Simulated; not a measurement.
Equation of state of YZn

```xyz
2
Lattice="0.0000 2.9630 2.9630 2.9630 0.0000 2.9630 2.9630 2.9630 0.0000" Properties=species:S:1:pos:R:3 pbc="T T T"
Y     0.0000    0.0000    0.0000
Zn    2.9630    2.9630    2.9630
```

Structure from Materials Project entry mp-179 (possibly hypothetical), not relaxed further.

Spin polarisation is left out, and whether a magnetic state lies lower isn't shown here.

Methods: DFT, r2SCAN, all-electron LAPW, scalar-relativistic; DFT, r2SCAN, PAW with the program's default frozen-core files, scalar-relativistic.

For LAPW: a Γ-centred 11×11×11 k mesh, Fermi–Dirac smearing of 0.05 eV, basis error target 0.5 meV/atom, no spin polarisation. PAW takes a cutoff of 500 eV at this cell (files made with PBE, cores remade for this functional). The runs share mesh, smearing and spin set-up. Plane-wave (PAW) pressures include the program's estimate of the Pulay term.

The cell above is scaled evenly, with fractional coordinates and shape held.

```tsv
V/V(cell)	V (Å³/atom)	P, LAPW (GPa)	P, PAW (GPa)
0.9405	24.465	2.88	2.87
0.9700	25.233	0.92	0.90
1.0000	26.013	-0.80	-0.81
1.0300	26.793	-2.27	-2.28
1.0600	27.574	?	?
```

Fill in the row V/V(cell) = 1.0600.

P, LAPW (GPa) = -3.54, P, PAW (GPa) = -3.54.

What do Birch–Murnaghan fits to the pressures give?

LAPW: V0 = 25.63 Å³/atom, B0 = 56 GPa, B0′ = 4.0; PAW: V0 = 25.63 Å³/atom, B0 = 56 GPa, B0′ = 4.0.

PAW's V0 lies -0.02 % from the all-electron value and its B0 0.0 %. Symmetry fixes shape and coordinates here, so this is the relaxed modulus.

Timing: 10 timed runs behind this (inputs of 2 atoms) took 4.9 to 17 s of wall time each (median 11 s), on one thread (processor not recorded). The program was a development build.
